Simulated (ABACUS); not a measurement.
SiC (Moissanite 3C):

```
CELL_PARAMETERS angstrom
0.00000 2.17900 2.17900
2.17900 0.00000 2.17900
2.17900 2.17900 0.00000
ATOMIC_POSITIONS crystal
Si 0.00000 0.00000 0.00000
C 0.75000 0.75000 0.75000
```

Program: ABACUS 3.10.1. Alike in all runs: task single point; potentials or basis SG15 ONCV 1.2 PBE, DZP LCAO (the cutoffs set its grid); no spin polarisation; cell as given; k mesh 4 × 4 × 4; cutoff (eV) 1361; smearing fermi-dirac 0.05 eV; the mesh is coarse, so values aren't converged.

Question: Order these runs on this cell by their band gap on the k mesh, lowest first.
A. level PBE0-type (share 0.1); share of exact exchange 0.1; threshold of the auxiliary basis 0.001; range of the exchange potential (exx_ccp_rmesh_times) 2.5
B. level PBE0-type (share 0.25); share of exact exchange 0.25; threshold of the auxiliary basis 0.001; range of the exchange potential (exx_ccp_rmesh_times) 2.5
C. level PBE
D. level PBE0-type (share 0.4); share of exact exchange 0.4; threshold of the auxiliary basis 0.001; range of the exchange potential (exx_ccp_rmesh_times) 2.5

Answer: C (1.34 eV), A (1.99 eV), B (2.98 eV), D (3.99 eV).

Caveats: all runs use coarse meshes; the atomic orbitals were generated for these runs and aren't a published set; the basis of atomic orbitals isn't converged, which shifts pressures, moduli and gaps; gaps of hybrids in this basis differ from plane-wave ones by up to 0.1 eV (some runs).

A k mesh can miss the band edges.

Wall times with 2 atoms in the input: PBE single point, 1.2 s on 8 MPI ranks; PBE0-type single point (3 runs), 33 to 45 s each on 8 threads. They ran on AMD EPYC 9R45 (Zen 5). Launch command of the longest: `OMP_NUM_THREADS=8 abacus > log`. This isn't a like-for-like benchmark. The hosts were shared, so the times are rough.
